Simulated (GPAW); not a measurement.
# PtS2 (P-3m1) in GPAW: settings compared

Aim: see how the results for PtS2 move with the level of theory and the settings. Levels: PBE+U, LDA, PBE. Tasks: single point, relaxation of cell and atoms.

Program: GPAW 26.7.0. These are calculated values, not measurements. Logs are shortened: lines on timing, memory, paths and dates and some standing lists are left out, and cuts for length are marked. The log counts tension as positive stress, the text compression.

## 1. The structure

Symmetry: P-3m1, No. 164, trigonal system. The conventional cell has a = 3.543 Å, b = 3.543 Å, c = 5.039 Å, α = 90.00°, β = 90.00°, γ = 120.00°. Around Pt (site symmetry -3m) lie 6 S at 2.34 Å. S (site symmetry 3m) has 3 Pt at 2.34 Å as nearest neighbours.

## 2. Single point, PBE+U

Input file run.py:

```python
from ase import Atoms
from ase.dft.bandgap import bandgap
from ase.io import write
from ase.units import GPa
from gpaw import GPAW, PW, setup_paths

setup_paths.insert(0, '.')

atoms = Atoms(['Pt', 'S', 'S'],
              cell=[[3.5432, 0.0, 0.0],
                    [-1.7716, 3.0685012107, 0.0],
                    [0.0, 0.0, 5.0388]],
              scaled_positions=[[0.0, 0.0, 0.0],
                                [0.6666666667, 0.3333333333, 0.773],
                                [0.3333333333, 0.6666666667, 0.227]],
              pbc=True)

calc = GPAW(mode=PW(400),
            xc='PBE',
            kpts={'size': (7, 7, 4), 'gamma': True},
            occupations={'name': 'fermi-dirac', 'width': 0.05},
            setups={'Pt': ':d,5.0'},
            nbands=26,
            maxiter=120,
            txt='gpaw.txt')
atoms.calc = calc
energy = atoms.get_potential_energy()
forces = atoms.get_forces()
stress = atoms.get_stress()
calc.write('gs.gpw')
write('result.traj', atoms)
print(f'Energy: {energy:.6f} eV')
print('Forces (eV/A):')
print(forces.round(4))
print('Stress (GPa):', (stress / GPa).round(3))
print('Fermi level:', round(calc.get_fermi_level(), 4), 'eV')
print(f'Gap: {bandgap(calc)[0]:.4f} eV, direct: {bandgap(calc, direct=True)[0]:.4f} eV')
```

Potentials or basis: PAW data sets generated in the run's folder for this functional, pw.

Started as:

```sh
gpaw-setup -f PBE Pt S
OMP_NUM_THREADS=1 python run.py
```

gpaw.txt:

```text
__  _  _
 | _ |_)|_||  |
 |__||  | ||/\| - 26.7.0

Input parameters:
  mode=PW(ecut=400.0),
  kpts=MonkhorstPack(size=(7, 7, 4), gamma=True),
  maxiter=120,
  nbands=26,
  occupations=Occupations(name='fermi-dirac', width=0.05),
  setups={'Pt': ':d,5.0'},
  xc=XC(name='PBE')

Diagonalizing LCAO Hamiltonian
Converting LCAO to pw mode

            S

         S

       Pt

Atoms  # Å, Bohr magnetons
|   | symbol |         x |        y |        z |    initial magnetic moments |
|---|--------|-----------|----------|----------|-----------------------------|
| 0 |     Pt |  0.000000 | 0.000000 | 0.000000 | ( 0.0000,  0.0000,  0.0000) |
| 1 |      S |  1.771600 | 1.022834 | 3.894992 | ( 0.0000,  0.0000,  0.0000) |
| 2 |      S | -0.000000 | 2.045667 | 1.143808 | ( 0.0000,  0.0000,  0.0000) |

Unit cell  # Å
| periodic |         x |        y |        z |  lengths |     angles |
|----------|-----------|----------|----------|----------|------------|
|      yes |  3.543200 | 0.000000 | 0.000000 | 3.543200 |  90.000000 |
|      yes | -1.771600 | 3.068501 | 0.000000 | 3.543200 |  90.000000 |
|      yes |  0.000000 | 0.000000 | 5.038800 | 5.038800 | 120.000000 |

Number of symmetries: 12
Symmetry operations  # r_c * U_cc + t_c -> r_c
|    | kind |            matrix            |
|----|------|------------------------------|
|  0 |  σ   |  1, 1, 0,  0,-1, 0,  0, 0, 1 |
|  1 |  S6  |  1, 1, 0, -1, 0, 0,  0, 0,-1 |
|  2 |  E   |  1, 0, 0,  0, 1, 0,  0, 0, 1 |
|  3 |  C2  |  1, 0, 0, -1,-1, 0,  0, 0,-1 |
|  4 |  C2  |  0, 1, 0,  1, 0, 0,  0, 0,-1 |
|  5 |  C3  |  0, 1, 0, -1,-1, 0,  0, 0, 1 |
|  6 |  S6  |  0,-1, 0,  1, 1, 0,  0, 0,-1 |
|  7 |  σ   |  0,-1, 0, -1, 0, 0,  0, 0, 1 |
|  8 |  σ   | -1, 0, 0,  1, 1, 0,  0, 0, 1 |
|  9 |  i   | -1, 0, 0,  0,-1, 0,  0, 0,-1 |
| 10 |  C3  | -1,-1, 0,  1, 0, 0,  0, 0, 1 |
| 11 |  C2  | -1,-1, 0,  0, 1, 0,  0, 0,-1 |

BZ-sampling:
  Number of BZ points: 196
  Number of IBZ points: 28

  Monkhorst-Pack size: [7, 7, 4]
  Monkhorst-Pack shift: [0.0, 0.0, 0.125]

K-points  # in reciprocal-cell coordinates
|     |                                coordinates |     weight |
|-----|--------------------------------------------|------------|
|   0 | (  0.00000000,   0.00000000,   0.00000000) | 0.00510204 |
|   1 | (  0.00000000,   0.00000000,   0.25000000) | 0.01020408 |
|   2 | (  0.00000000,   0.00000000,   0.50000000) | 0.00510204 |
|   3 | (  0.14285714,   0.00000000,  -0.25000000) | 0.03061224 |
|   4 | (  0.14285714,   0.00000000,   0.00000000) | 0.03061224 |
|   5 | (  0.14285714,   0.00000000,   0.25000000) | 0.03061224 |
|   6 | (  0.14285714,   0.00000000,   0.50000000) | 0.03061224 |
|   7 | (  0.28571429,  -0.14285714,   0.00000000) | 0.03061224 |
|   8 | (  0.28571429,  -0.14285714,   0.25000000) | 0.06122449 |
|   9 | (  0.28571429,  -0.14285714,   0.50000000) | 0.03061224 |
| ... |                                            |            |
|  27 | (  0.42857143,   0.42857143,   0.50000000) | 0.03061224 |

Plane wave coefficients: 1009
Cutoff: 400.0 eV

Spin-components: 1 (collinear spins)
Bands:           26
Projectors:      16
Spin-degeneracy: 2
Datatype:        complex128

Parallelization:
  kpt:    1
  domain: 1
  band:   1

Density:
  Valence electrons: 28.0
  Components: 1
  Grid points: [18 18 24]
  Charge: 0.0  # |e|

Potential:
  Grid points: [18 18 24]

species:
  Pt:
    name:    Platinum
    Z:       78.0
    valence: 16
    core:    62
    charge:  0.0  # [|e|]
    Hubbard: {U: 5.0,  # eV
              l: 2,
              scale: True}
    compensation charges:
      type: gauss
      rc: 0.41  # [Å]
      lmax: 2
    cutoffs:
      filter: 2.26  # [Å]
      core: 2.26  # [Å]
    projectors
    | kind |    occ | energy [eV] | rcut [Å] |
    |------|--------|-------------|----------|
    |   6s |  1.000 |      -5.628 |    1.307 |
    |   5p |  6.000 |     -56.051 |    1.371 |
    |   6p |  0.000 |      -0.845 |    1.371 |
    |   5d |  9.000 |      -6.153 |    1.307 |
    |    s |        |      21.583 |    1.307 |
    |    d |        |      21.058 |    1.307 |

    Using partial waves for Pt as LCAO basis

  S:
    name:    Sulfur
    Z:       16.0
    valence: 6
    core:    10
    charge:  0.0  # [|e|]
    compensation charges:
      type: gauss
      rc: 0.24  # [Å]
      lmax: 2
    cutoffs:
      filter: 1.77  # [Å]
      core: 1.66  # [Å]
    projectors
    | kind |    occ | energy [eV] | rcut [Å] |
    |------|--------|-------------|----------|
    |   3s |  2.000 |     -17.254 |    0.974 |
    |   3p |  4.000 |      -7.008 |    0.979 |
    |    s |        |       9.957 |    0.974 |
    |    p |        |      20.203 |    0.979 |
    |    d |        |       0.000 |    0.900 |

    Using partial waves for S as LCAO basis

Reference energy: -522090.605837  # eV

eigensolver:
  PPCG
  Converge bands: occupied
  niter=2

density mixing:
  MSR1-Mixer
  Pratt-step length: 0.05
  Maximum mixing coefficient: 0.75
  Old densities: 10
  SVD Regularization: 0.005
  Good broyden scale: 1.0
  Trust region scale: 1.0
  Backstep threshold: 4.0
  History deletion threshold: 6.0
  Fourier metric: weight=20.0, sigma=0.015

occupation numbers:
  Fermi-Dirac:
    width: 0.0500  # eV

poisson solver:
  ecut: 3200.0  # eV

xc functional:
  name: PBE with 2 nearest neighbor stencil

convergence criteria:
- Maximum [total energy] change in last 3 cyles: 0.0005 eV / valence electron
- Maximum integral of absolute [dens]ity change: 0.0001 electrons / valence electron
- Maximum integral of absolute [eigenst]ate change: 4e-08 eV^2 / valence electron
maximum number of iterations: 120

SCF iterations
|iter     | |      energy | eigst |  dens |
|---------|-|-------------|-------|-------|
|iter:   1| |  -13.387677 | +0.18 |       |
|iter:   2| |  -13.359038 | -1.90 | -1.25 |
|iter:   3| |  -13.405017 | -2.03 | -1.28 |
|iter:   4| |  -13.485415 | -3.07 | -1.72 |
|iter:   5| |  -13.509140 | -3.28 | -2.07 |
|iter:   6| |  -13.512349 | -4.56 | -2.68 |
|iter:   7| |  -13.512679c| -5.10 | -3.13 |
|iter:   8| |  -13.512689c| -6.81 | -3.98 |
|iter:   9| |  -13.512690c| -7.30 | -4.29c|
|iter:  10| |  -13.512690c| -7.79c| -5.02c|

Converged in 10 steps
Energy contributions relative to reference atoms: (reference = -522090.605837)

Energy contributions:
  Kinetic:          33.672681
  Coulomb:         -31.267810
  Zero:             -0.786736
  External:          0.000000
  Xc:              -15.130801
  Entropy:          -0.000047
  Spinorbit:         0.000000
  ----------------------------
  Free energy:     -13.512714
  Extrapolated:    -13.512690

dipole moment: (-6.052302, -10.482894, -17.214009)  # |e|*Ang

Fermi level: 7.570
Eigenvalues  # (at kpt = [0.000, 0.000, 0.000])
| band index |      eig [eV] | occ [0-2] |
|------------|---------------|-----------|
|          0 |       -45.400 |     2.000 |
|        ... |               |           |
|          6 |        -0.166 |     2.000 |
|          7 |        -0.166 |     2.000 |
|          8 |         1.803 |     2.000 |
|          9 |         1.803 |     2.000 |
|         10 |         4.526 |     2.000 |
|         11 |         6.219 |     2.000 |
[... 8 lines left out ...]
|         20 |        19.170 |     0.000 |
|         21 |        19.545 |     0.000 |
|        ... |               |           |
|         25 |        20.994 |     0.000 |

Gap: 0.703 eV
Transition (v -> c):
  (s=0, k=4, n=13, [0.14, 0.00, 0.00]) -> (s=0, k=10, n=14, [0.29, 0.00, -0.25])
Direct/indirect transitions are different
Direct gap: 0.969 eV
Transition at: (s=0, k=10, n=13, [0.29, 0.00, -0.25])

Forces  # eV/Ang
|        x |       y |        z |
|----------|---------|----------|
|  0.00000 | 0.00000 |  0.00000 |  # Pt   0
| -0.00000 | 0.00000 | -1.28048 |  # S    1
|  0.00000 | 0.00000 |  1.28048 |  # S    2

Stress tensor  # eV/Ang^3
|         x |         y |         z |
|-----------|-----------|-----------|
| -0.056967 |  0.000000 |  0.000000 |
|  0.000000 | -0.056967 | -0.000000 |
|  0.000000 | -0.000000 | -0.061418 |

# Writing to gs.gpw (mode='')
```

Run time: 16 s. Hardware: 1 thread of Intel Xeon Platinum 8488C (Sapphire Rapids), shared host; peak memory 0.15 GiB.

The run converged, but some of its settings lie outside the range that counts as converged, so its numbers aren't taken as properties of the crystal.

What came out:

* Free energy: -13.5127 eV
* Pressure: 9.4 GPa
* Largest force: 1.280 eV/Å
* Band gap on the k mesh: 0.70 eV, indirect (least direct gap 0.97 eV)

Caveat: the cutoff is short for stress and forces, so pressures can be off by a GPa or more; spin-orbit coupling is left out, which moves the levels of the heavy elements; an odd mesh through Γ misses points on the zone boundary, where band edges often lie.

## 3. Relaxation of cell and atoms, LDA

Input file run.py:

```python
from ase.filters import FrechetCellFilter
from ase.io import read, write
from ase.optimize import FIRE
from gpaw import GPAW, PW

atoms = read('PtS2.xyz')

calc = GPAW(mode=PW(600),
            xc='LDA',
            kpts={'size': (9, 9, 5), 'gamma': True},
            occupations={'name': 'fermi-dirac', 'width': 0.05},
            nbands=26,
            convergence={'density': 1e-05, 'forces': 0.0001},
            maxiter=150,
            txt='gpaw.txt')
atoms.calc = calc
opt = FIRE(FrechetCellFilter(atoms), trajectory='relax.traj', logfile='-')
done = opt.run(fmax=0.05, steps=60)
calc.write('gs.gpw')
write('result.traj', atoms)
print('Converged:', done)
print('Cell:', atoms.cell.cellpar().round(4))
print('Volume:', round(atoms.get_volume(), 4))
print(atoms.get_scaled_positions().round(5))
```

Input file PtS2.xyz:

```xyz
3
Lattice="3.5432000000 0.0000000000 0.0000000000 -1.7716000000 3.0685012107 0.0000000000 0.0000000000 0.0000000000 5.0388000000" Properties=species:S:1:pos:R:3 pbc="T T T"
Pt     0.0000000000      0.0000000000      0.0000000000
S      1.7716000002      1.0228337368      3.8949924000
S     -0.0000000002      2.0456674739      1.1438076000
```

Potentials or basis: the program's PAW data sets (release 1.2.1) made for this functional, pw.

Started as:

```sh
OMP_NUM_THREADS=1 python run.py
```

Run time: 15 min. Hardware: 1 thread of Arm Neoverse V2, shared host; peak memory 0.49 GiB.

The run converged. Its results:

- Free energy: -18.5928 eV
- Relaxed volume: 16.47 Å³/atom
- Relaxed cell: a = 3.564 Å, b = 3.564 Å, c = 4.492 Å, α = 90.00°, β = 90.00°, γ = 120.00°
- Space group after relaxing (to 0.05 Å): P-3m1 (No. 164)
- Energy gained by relaxing: 29.3 meV/atom
- Ionic steps: 28
- Pressure after relaxing: 0.1 GPa
- Largest force after relaxing: 0.028 eV/Å
- Band gap on the k mesh: none (metal or under the smearing width)

Forces on the atoms (eV/Å):
```
Pt   0.000  0.000  0.000
S    0.000  0.000 -0.028
S    0.000  0.000  0.028
```

Stress tensor (GPa, compression positive):
```
-0.11  0.00  0.00
 0.00 -0.11  0.00
 0.00  0.00  0.46
```

The path:
| step | energy change (eV) | largest force (eV/Å) | pressure (GPa) | volume (Å³) |
| --- | --- | --- | --- | --- |
| 1 | 0.0000 | 0.7646 | 3.04 | 54.78 |
| 2 | -0.0135 | 0.6081 | 1.84 | 54.97 |
| 3 | -0.0284 | 0.3447 | -0.13 | 55.28 |
| 4 | -0.0336 | 0.0544 | -2.16 | 55.54 |
| 5 | -0.0341 | 0.0608 | -2.08 | 55.50 |
| 6 | -0.0349 | 0.0732 | -1.93 | 55.44 |
| 7 | -0.0361 | 0.0904 | -1.71 | 55.34 |
| 8 | -0.0374 | 0.1108 | -1.44 | 55.21 |
| 9 | -0.0387 | 0.1323 | -1.13 | 55.07 |
| 10 | -0.0400 | 0.1519 | -0.82 | 54.90 |
| 11 | -0.0413 | 0.1666 | -0.53 | 54.74 |
| 12 | -0.0427 | 0.1740 | -0.27 | 54.55 |
| 13 | -0.0443 | 0.1693 | -0.08 | 54.36 |
| 14 | -0.0461 | 0.1487 | 0.00 | 54.17 |
| 15 | -0.0481 | 0.1104 | -0.05 | 53.97 |
| 16 | -0.0503 | 0.0576 | -0.23 | 53.78 |
| 17 | -0.0525 | 0.0018 | -0.45 | 53.57 |
| 18 | -0.0549 | 0.0388 | -0.59 | 53.31 |
| 19 | -0.0582 | 0.0488 | -0.54 | 52.98 |
| 20 | -0.0626 | 0.0228 | -0.26 | 52.59 |
| 21 | -0.0677 | 0.0270 | 0.10 | 52.16 |
| 22 | -0.0735 | 0.0660 | 0.21 | 51.75 |
| 23 | -0.0794 | 0.0637 | -0.15 | 51.39 |
| 24 | -0.0842 | 0.0348 | -0.72 | 50.99 |
| 25 | -0.0876 | 0.0406 | -0.59 | 50.31 |
| 26 | -0.0876 | 0.0614 | 0.33 | 49.37 |
| 27 | -0.0877 | 0.0494 | 0.24 | 49.38 |
| 28 | -0.0879 | 0.0283 | 0.08 | 49.42 |

Final structure:
```cif
data_structure
_symmetry_space_group_name_H-M 'P 1'
_symmetry_Int_Tables_number 1
_cell_length_a 3.5640
_cell_length_b 3.5640
_cell_length_c 4.4922
_cell_angle_alpha 90.000
_cell_angle_beta 90.000
_cell_angle_gamma 120.000
_cell_volume 49.42
loop_
_atom_site_label
_atom_site_type_symbol
_atom_site_fract_x
_atom_site_fract_y
_atom_site_fract_z
_atom_site_occupancy
Pt1 Pt 0.00000 0.00000 0.00000 1
S1 S 0.66667 0.33333 0.73713 1
S2 S 0.33333 0.66667 0.26287 1
```

Levels at points of the mesh, in eV from the Fermi level:
```
           k point  band 10  band 11  band 12  band 13  band 14  band 15  band 16  band 17  band 18  band 19
(0.00, 0.00, 0.00)    -4.36    -2.45    -1.59    -1.59     0.29     1.07     1.07     3.18     5.12     7.18
```

Caveat: the real-space grid changes only in steps as the cell moves. Zero-point motion and thermal expansion aren't in these numbers.

## 4. Single point, PBE

Input file run.py:

```python
from ase import Atoms
from ase.dft.bandgap import bandgap
from ase.io import write
from ase.units import GPa
from gpaw import GPAW, PW

atoms = Atoms(['Pt', 'S', 'S'],
              cell=[[3.5432, 0.0, 0.0],
                    [-1.7716, 3.0685012107, 0.0],
                    [0.0, 0.0, 5.0388]],
              scaled_positions=[[0.0, 0.0, 0.0],
                                [0.6666666667, 0.3333333333, 0.773],
                                [0.3333333333, 0.6666666667, 0.227]],
              pbc=True)

calc = GPAW(mode=PW(500),
            xc='PBE',
            kpts={'size': (7, 7, 4), 'gamma': True},
            occupations={'name': 'fermi-dirac', 'width': 0.05},
            nbands=26,
            maxiter=120,
            txt='gpaw.txt')
atoms.calc = calc
energy = atoms.get_potential_energy()
forces = atoms.get_forces()
stress = atoms.get_stress()
calc.write('gs.gpw')
write('result.traj', atoms)
print(f'Energy: {energy:.6f} eV')
print('Forces (eV/A):')
print(forces.round(4))
print('Stress (GPa):', (stress / GPa).round(3))
print('Fermi level:', round(calc.get_fermi_level(), 4), 'eV')
print(f'Gap: {bandgap(calc)[0]:.4f} eV, direct: {bandgap(calc, direct=True)[0]:.4f} eV')
```

Potentials or basis: GPAW PAW data sets (gpaw-data 1.2.1), pw.

Started as:

```sh
OMP_NUM_THREADS=1 python run.py
```

Run time: 20 s. Hardware: 1 thread of Arm Neoverse V1, shared host; peak memory 0.16 GiB.

The run converged. Its results:

* Free energy: -15.4856 eV
* Pressure: 11.7 GPa
* Largest force: 1.291 eV/Å
* Band gap on the k mesh: 0.81 eV, indirect (least direct gap 0.98 eV)

Forces in eV/Å, atoms in the order of the input:
```
Pt   0.000  0.000  0.000
S    0.000  0.000 -1.291
S    0.000  0.000  1.291
```

Stress tensor (GPa, compression positive):
```
12.26  0.00  0.00
 0.00 12.26  0.00
 0.00  0.00 10.57
```

Levels at points of the mesh, in eV from the valence-band top:
```
           k point  band 11  band 12  band 13  band 14  band 15  band 16  band 17  band 18
(0.00, 0.00, 0.00)    -1.74    -1.07    -1.07    -0.06     2.49     2.49     4.83     5.83
(0.00, 0.00, 0.50)    -2.43    -1.26    -1.26    -0.84     2.96     2.96     5.50     7.40
```

Caveat: the cutoff is short for stress and forces, so pressures can be off by a GPa or more; spin-orbit coupling is left out, which moves the levels of the heavy elements; an odd mesh through Γ misses points on the zone boundary, where band edges often lie.
